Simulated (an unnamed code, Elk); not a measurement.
# Deforming HfO$_{2}$

```
CELL_PARAMETERS angstrom
0.00000 2.55750 2.55750
2.55750 0.00000 2.55750
2.55750 2.55750 0.00000
ATOMIC_POSITIONS crystal
Hf 0.00000 0.00000 0.00000
O 0.25000 0.25000 0.25000
O 0.75000 0.75000 0.75000
```

Atoms are numbered in the order listed.

The cell is COD entry 9009016, as deposited and not checked against the literature; nothing was relaxed.

Spin–orbit coupling is left out, though it moves levels of the heavy atoms by tenths of an eV or more.

Method: DFT, PBE, all-electron APW+lo, Dirac cores, scalar-relativistic bands in Elk 11.2.3 with local patches.

Numerical set-up: a Γ-centred 9×9×9 k mesh, Fermi–Dirac smearing of 0.0136 eV, R·Kmax = 8 on the mean sphere radius, lmax = 10, no spin polarisation; the unnamed code's LAPW agrees with Elk's plain run of this crystal within 0.15 eV in the gap (where the two part, Elk's levels and gaps are left out).

x, y and z are the Cartesian axes of the cell as listed; fractional coordinates follow a strain, and an engineering shear is twice the off-diagonal strain component.

Vzz stands for the principal value of largest size of the field-gradient tensor, whatever its axis.

Spin–orbit coupling is left out, which moves gradients at and beside heavy atoms by some per cent and at worst by a factor of two.

Question: With this change (equal xy, yz and zx engineering shear strains of -3 %), what becomes of the field gradients and gap?

Answer: Vzz in 10²¹ V/m²: Hf1 0 → -12.48 (η = 0.00), O2 0 → -0.48 (η = 0.00); gap on the k mesh 3.84 → 3.85 eV.

With equal xy, yz and zx engineering shear strains of -1 %: Vzz in 10²¹ V/m²: Hf1 0 → -3.87 (η = 0.00), O2 0 → -0.13 (η = 0.00); gap on the k mesh 3.84 → 3.84 eV.

With equal xy, yz and zx engineering shear strains of +2 %: Vzz in 10²¹ V/m²: Hf1 0 → 7.06 (η = 0.00), O2 0 → 0.21 (η = 0.00); gap on the k mesh 3.84 → 3.84 eV.

Question: With this change (equal xy, yz and zx engineering shear strains of -2 %), what becomes of the field gradients and gap?

Answer: Vzz in 10²¹ V/m²: Hf1 0 → -8.04 (η = 0.00), O2 0 → -0.29 (η = 0.00); gap on the k mesh 3.84 → 3.84 eV.

Question: With this change (equal xy, yz and zx engineering shear strains of +3 %), what becomes of the field gradients and gap?

Answer: Vzz in 10²¹ V/m²: Hf1 0 → 10.22 (η = 0.00), O2 0 → 0.28 (η = 0.00); gap on the k mesh 3.84 → 3.85 eV.

Wall times with 3 atoms in the input: unnamed code, 18 s, on one thread of Arm Neoverse V2 or Intel Xeon 6975P-C (Granite Rapids), where recorded. Some hosts were shared with other jobs. The unnamed code was a development build.
